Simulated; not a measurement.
Runs of the program on SnS. It takes space group Fm-3m (No. 225, cubic). Conventional cell: a = 5.800 Å, b = 5.800 Å, c = 5.800 Å, α = 90.00°, β = 90.00°, γ = 90.00°. Sn (site symmetry m-3m) is surrounded by 6 S at 2.90 Å. Around S (site symmetry m-3m) lie 6 Sn at 2.90 Å. Measurements of this composition are mostly on another form, of space group No. 62.

```tsv
task	level	k mesh	smearing	atoms under strain	points for each segment of the path	gap on the mesh (eV)	pressure (GPa)
elastic constants	PBEsol	6 × 6 × 6	fixed	clamped	-	0.71	(a)
phonons	PBEsol	6 × 6 × 6	fixed	-	-	0.71	-
Born charges	PBEsol	8 × 8 × 8	fixed	-	-	0.66	-
band structure	LDA	8 × 8 × 8	fermi-dirac 0.05 eV	-	14	-	-3.4
```

Alike in all rows: potentials or basis built-in PAW; no spin polarisation; cell as given; cutoff (eV) 420.

**Question.** Fill in the values left out.

**Answer.** (a) -2.2.

Caveats: spin-orbit coupling is left out, which moves the levels of the heavy elements; the PAW data sets come from PBE, with cores solved anew for the run's functional, which leaves a small shift of forces and pressure; some modes are imaginary (some runs).

A k mesh can miss the band edges, and the runs leave out spin-orbit coupling on Sn.

Runs at the PBE level aren't shown here.

Timing: 4 timed runs behind this took 2.6 to 81 s of wall time each, on 2 threads of Arm Neoverse V1. For example: LDA band structure (2 atoms), 2.6 s; PBEsol elastic-constant run (2 atoms), 4.3 s; PBEsol phonon run, 81 s. This isn't a like-for-like benchmark. The hosts were shared with other jobs. The program was a development build.
